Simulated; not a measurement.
**ZrZnN$_{2}$: what symmetry allows forces and stress to be**

```xyz
4
Lattice="3.2454 0.0000 0.0000 -1.6227 2.8106 0.0000 0.0000 0.0000 4.9075" Properties=species:S:1:pos:R:3 pbc="T T T"
Zr    0.0000    0.0000   -0.0872
Zn    1.6227    0.9369    2.0736
N     0.0000    1.8737    1.2877
N     1.6227    0.9369    4.2343
```

Computed with DFT PBE, scalar-relativistic, plane waves, PAW.

Cutoff 420 eV; k points 9×9×6 on the computed 4-atom cell (Γ-centred); Gaussian smearing, width 0.02 eV; no spin polarisation.

This distorted cell has space group P3m1, with 6 operations.

Q: Without a calculation: in which directions can each atom feel a force?

A: A force must be left unchanged by every operation that keeps its atom in place, so it lies in the space that those operations leave fixed. Atoms that the group maps onto each other feel forces of one size.
| atom | site symmetry | operations at the site | equivalent to atom | allowed force (Cartesian) |
| --- | --- | --- | --- | --- |
| Zr1 | 3m. | 6 | 1 | along (0.00, 0.00, 1.00) |
| Zn2 | 3m. | 6 | 2 | along (0.00, 0.00, 1.00) |
| N3 | 3m. | 6 | 3 | along (0.00, 0.00, 1.00) |
| N4 | 3m. | 6 | 4 | along (0.00, 0.00, 1.00) |

That leaves 4 independent force components of 12, tied by 1 condition that the forces sum to zero, so 3 remain. A relaxation in this cell that keeps the symmetry moves the atoms in these directions alone.

Q: And the stress tensor?

A: It must be invariant under the point group, which leaves 2 independent components: yz, xz, xy vanish; xx = yy.

Q: Do the computed values obey this?

A: Yes. Forces (eV/Å):
```
Zr1  0.000  0.000  2.259
Zn2  0.000  0.000  1.740
N3   0.000  0.000  1.064
N4   0.000  0.000 -5.063
```

Stress (GPa, compression positive, xx yy zz yz xz xy): 37.74 37.74 27.19 0.00 0.00 0.00. The program imposes the same operations on density, forces and stress, so this confirms the analysis and is no independent test of the calculation.

Time and hardware: the PBE single point behind this (4 atoms in its input) took 18 s (wall time) on one thread (processor not recorded). The command was `dft run input.yaml --threads 1 --pin off --max-ram 1331MiB --backend cpu --events-out ev --progress --plain --runs-dir out`. The program was a development build.
